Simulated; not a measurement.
**Donors, acceptors and traps in WS₂ (R3m)**

Plane-wave DFT, PBE, scalar-relativistic PAW potentials, cutoff 420 eV, no spin-orbit coupling; collinear spin where a cell may carry moments. Host WS₂ (R3m), Kohn–Sham gap 1.64 eV. Supercells of the given numbers of host atoms, atoms relaxed at the host's cell, one site and start each; cells this small leave errors of tenths of an eV. Charged cells carry image-charge and alignment terms; levels count from the valence band top.

| defect | host atoms | levels between neighbouring charges (eV) |
| --- | --- | --- |
| Mn on a W site (a) | 39 | (+1/0) 0.62, (0/-1) 1.20 |
| Mo on a W site (a) | 39 | (+1/0) under the valence top, (0/-1) over the conduction bottom |
| Re on a W site (a) | 39 | (+1/0) 1.28, (0/-1) over the conduction bottom |
| Se on a S site (a) | 39 | (+1/0) under the valence top, (0/-1) over the conduction bottom |
| S vacancy (site a) | 39 | (+2/+1) under the valence top, (+1/0) under the valence top, (0/-1) 1.34 |
| Nb on a W site (a) | 48 | (+1/0) under the valence top, (0/-1) 0.13 |

Q: Which charge does each defect take with the Fermi level 0.1 eV inside either band edge, and what does it do to the carriers?

A: A charge q is lowest where E(q) + qE_F is least, so a level marks the Fermi energy at which two charges cost the same; where a level to a lower charge lies under the one before it, the charge between is skipped.
- Mn on a W site (a): +1 near the valence top, -1 near the conduction bottom; amphoteric: it gives electrons in p-type and takes them in n-type material.
- Mo on a W site (a): 0 near the valence top, 0 near the conduction bottom; neutral across this gap.
- Re on a W site (a): +1 near the valence top, 0 near the conduction bottom; deep donor.
- Se on a S site (a): 0 near the valence top, 0 near the conduction bottom; neutral across this gap.
- S vacancy (site a): 0 near the valence top, -1 near the conduction bottom; deep acceptor (the potential alignment is flagged as doubtful, which leaves tenths of an eV).
- Nb on a W site (a): 0 near the valence top, -1 near the conduction bottom; acceptor with its level within 0.2 eV of the valence band or below it.

Only the charges computed compete, so others of either sign may be missing and a defect may be amphoteric. A level outside the gap means that the carrier costs less in a host band than on the defect. Shallow levels can't be resolved in cells this small, and a functional that widens the gap moves the band edges away from deep levels, so a level near an edge here may be deep in the real crystal.

Spin-orbit coupling, left out, matters for the members with heavy elements.

Cost: about 310 core-minutes for the runs cited, on Intel Xeon 6975P-C (Granite Rapids), Oxide Virtual Turin-like Processor (Zen 5), AMD EPYC 9R45 (Zen 5) and other processors (shared hosts).